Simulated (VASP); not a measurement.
# GaP: training a machine-learned force field on the fly

GaP, F-43m (no. 216), 32 atoms in the cell. PBE, on-the-fly training of a machine-learned force field; PAW potentials Ga, P (PBE set).

Ensemble: NpT.

## Input

INCAR.step1:
```
SYSTEM = GaP
GGA = PE ; PREC = Normal
ENCUT = 340 ; EDIFF = 1E-5
NELM = 60 ; ALGO = Normal
LREAL = Auto ; LASPH = .TRUE.
ISMEAR = 0 ; SIGMA = 0.05
ISYM = 0 ; LWAVE = .FALSE.
LCHARG = .FALSE. ; IBRION = 0
NSW = 2500 ; POTIM = 2.0
TEBEG = 150 ; TEEND = 650
MDALGO = 3 ; ISIF = 3
LANGEVIN_GAMMA = 10 10 ; LANGEVIN_GAMMA_L = 10
PMASS = 100 ; RANDOM_SEED = 632301 0 0
ML_LMLFF = .TRUE. ; ML_MODE = train
KPAR = 4 ; NCORE = 2
```

INCAR.step2:
```
SYSTEM = GaP
GGA = PE ; PREC = Normal
ENCUT = 340 ; EDIFF = 1E-5
NELM = 60 ; ALGO = Normal
LREAL = Auto ; LASPH = .TRUE.
ISMEAR = 0 ; SIGMA = 0.05
ISYM = 0 ; LWAVE = .FALSE.
LCHARG = .FALSE. ; ML_LMLFF = .TRUE.
ML_MODE = refit ; KPAR = 4
NCORE = 2
```

KPOINTS:
```
k-points
0
Monkhorst-Pack
  2 2 2
```

POSCAR:
```
GaP
1.0
    0.0000000000      5.4505000000      5.4505000000
    5.4505000000      0.0000000000      5.4505000000
   10.9010000000     10.9010000000      0.0000000000
Ga P
16 16
Direct
    0.0000000000      0.0000000000      0.0000000000
    0.0000000000      0.0000000000      0.2500000000
    0.0000000000      0.0000000000      0.5000000000
    0.0000000000      0.0000000000      0.7500000000
    0.0000000000      0.5000000000      0.0000000000
    0.0000000000      0.5000000000      0.2500000000
    0.0000000000      0.5000000000      0.5000000000
    0.0000000000      0.5000000000      0.7500000000
    0.5000000000      0.0000000000      0.0000000000
    0.5000000000      0.0000000000      0.2500000000
    0.5000000000      0.0000000000      0.5000000000
    0.5000000000      0.0000000000      0.7500000000
    0.5000000000      0.5000000000      0.0000000000
    0.5000000000      0.5000000000      0.2500000000
    0.5000000000      0.5000000000      0.5000000000
    0.5000000000      0.5000000000      0.7500000000
    0.3750000000      0.3750000000      0.1875000000
    0.3750000000      0.3750000000      0.4375000000
    0.3750000000      0.3750000000      0.6875000000
    0.3750000000      0.3750000000      0.9375000000
    0.3750000000      0.8750000000      0.1875000000
    0.3750000000      0.8750000000      0.4375000000
    0.3750000000      0.8750000000      0.6875000000
    0.3750000000      0.8750000000      0.9375000000
    0.8750000000      0.3750000000      0.1875000000
    0.8750000000      0.3750000000      0.4375000000
    0.8750000000      0.3750000000      0.6875000000
    0.8750000000      0.3750000000      0.9375000000
    0.8750000000      0.8750000000      0.1875000000
    0.8750000000      0.8750000000      0.4375000000
    0.8750000000      0.8750000000      0.6875000000
    0.8750000000      0.8750000000      0.9375000000
```

Commands (each step's output is kept before the next begins):
```
cat potpaw_PBE.64/Ga/POTCAR potpaw_PBE.64/P/POTCAR > POTCAR
cp INCAR.step1 INCAR
mpirun -np 8 vasp_std > vasp.out
cp ML_ABN ../ML_AB1
cp ML_FFN ../ML_FFB
cp ML_ABN ML_AB
cp INCAR.step2 INCAR
mpirun -np 8 vasp_std > vasp.out
cp ML_FFN ../ML_FF
```

## Result

- Force error on the training data (eV/Å): 0.0131
- Energy error on the training data (eV/atom): 0.00027
- Steps with first-principles forces: 62
- Steps in all: 2500

Stages of the training:

| From (K) | To (K) | Steps | With first-principles forces | Force error (eV/Å) |
|---|---|---|---|---|
| 150 | 650 | 2500 | 62 | 0.0152 |

The force field was trained in 2500 steps, 62 of them with a first-principles calculation.

VASP 6.6.1 took 2656 s on 8 cores (Intel Xeon Platinum 8259CL @ 2.50GHz (Skylake/Cascade Lake)), a shared host.
